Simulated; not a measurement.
NaIn: what symmetry allows forces and stress to be

```
CELL_PARAMETERS angstrom
0.00000 3.62868 3.65933
3.60628 0.03666 3.62267
3.60628 3.59202 0.03666
ATOMIC_POSITIONS crystal
Na 0.98685 0.01315 0.01315
Na 0.24229 0.25771 0.25771
In 0.52256 0.47744 0.47744
In 0.74830 0.75170 0.75170
```

All numbers below come from DFT PBEsol, scalar-relativistic, plane waves, PAW.

Settings: cutoff 420 eV, Γ-centred mesh 10×10×10 on the computed 4-atom cell, Gaussian smearing of 0.10 eV; no spin polarisation.

This distorted cell has space group C2, with 2 operations.

Question: Without a calculation: in which directions can each atom feel a force?

Answer: A force must be left unchanged by every operation that keeps its atom in place, so it lies in the space that those operations leave fixed. Atoms that the group maps onto each other feel forces of one size.
| atom | site symmetry | operations at the site | equivalent to atom | allowed force (Cartesian) |
| --- | --- | --- | --- | --- |
| Na1 | 2 | 2 | 1 | along (1.00, 0.00, 0.00) |
| Na2 | 2 | 2 | 2 | along (1.00, 0.00, 0.00) |
| In3 | 2 | 2 | 3 | along (1.00, 0.00, 0.00) |
| In4 | 2 | 2 | 4 | along (1.00, 0.00, 0.00) |

That leaves 4 independent force components of 12, tied by 1 condition that the forces sum to zero, so 3 remain. A relaxation in this cell that keeps the symmetry moves the atoms in these directions alone.

Question: And the stress tensor?

Answer: It must be invariant under the point group, which leaves 4 independent components: xz, xy vanish.

Question: Do the computed values obey this?

Answer: Yes. Forces (eV/Å):
```
Na1 -0.220  0.000  0.000
Na2 -0.210  0.000  0.000
In3  0.634  0.000  0.000
In4 -0.204  0.000  0.000
```

Stress (GPa, compression positive, xx yy zz yz xz xy): 1.59 1.62 1.51 -0.18 0.00 0.00. The program imposes the same operations on density, forces and stress, so this confirms the analysis and is no independent test of the calculation.

The PBEsol single point behind this (4 atoms in its input) took 33 s (wall time) on one thread (processor not recorded). The program was a development build.
